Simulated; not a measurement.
## RbAlF₄ from LDA upwards

Start: a database entry of this compound, its volume slightly rescaled.

```
Rb Al F
1.0
     3.68243    0.00000    0.00000
     0.00000    3.68243    0.00000
     0.00000    0.00000    6.34717
Rb Al F
1 1 4
Direct
  0.50000 0.50000 0.50000
  0.00000 0.00000 0.00000
  0.50000 0.00000 0.00000
  0.00000 0.50000 0.00000
  0.00000 0.00000 0.27700
  0.00000 0.00000 0.72300
```

Atoms and cell were relaxed at zero pressure with plane-wave PAW DFT (one set of PAW datasets, made under PBE, for all functionals; 420 eV, r2SCAN 500 eV; 8×8×4 Γ-centred mesh, fermi-dirac occupations of width 0.020 eV; no spin polarisation, no spin-orbit coupling, no dispersion correction), keeping the symmetry (P4/mmm, No. 123).

**Question.** Which functional gives the smallest cell, and how wide is the spread?

**Answer.** The relaxed conventional cells:

```tsv
functional	a (Å)	c (Å)	volume (Å³/atom)	formation energy (eV/atom)
LDA	3.606	6.120	13.27	-3.611
PBEsol	3.670	6.278	14.09	-3.363
PBE	3.719	6.407	14.77	-3.333
r2SCAN	3.658	6.266	13.97	-3.649
```

LDA gives the smallest volume and PBE the largest, 11.3 % more, the usual order, since LDA overbinds and PBE's gradient terms loosen the lattice. PBEsol lies 6.2 % and r2SCAN 5.3 % over LDA. The formation energies span 0.32 eV an atom, lowest under r2SCAN.

Caveats: each relaxation keeps the start's symmetry, so a distorted cell may lie lower; computed cells are at 0 K with fixed nuclei; formation energies are at zero smearing against the elements' usual phases under the same functional, gases as free molecules, uncorrected.

Time and hardware: 5 timed runs behind this (inputs of 6 atoms) took 44 s to 1.8 min of wall time each (median 54 s), on 2 threads of Arm Neoverse N1. Launch command: `dft run input.yaml --threads 2 --pin off --max-ram 5632MiB --backend cpu --events-out ev --progress --plain --runs-dir out`. The hosts were shared with other jobs. The program was a development build.
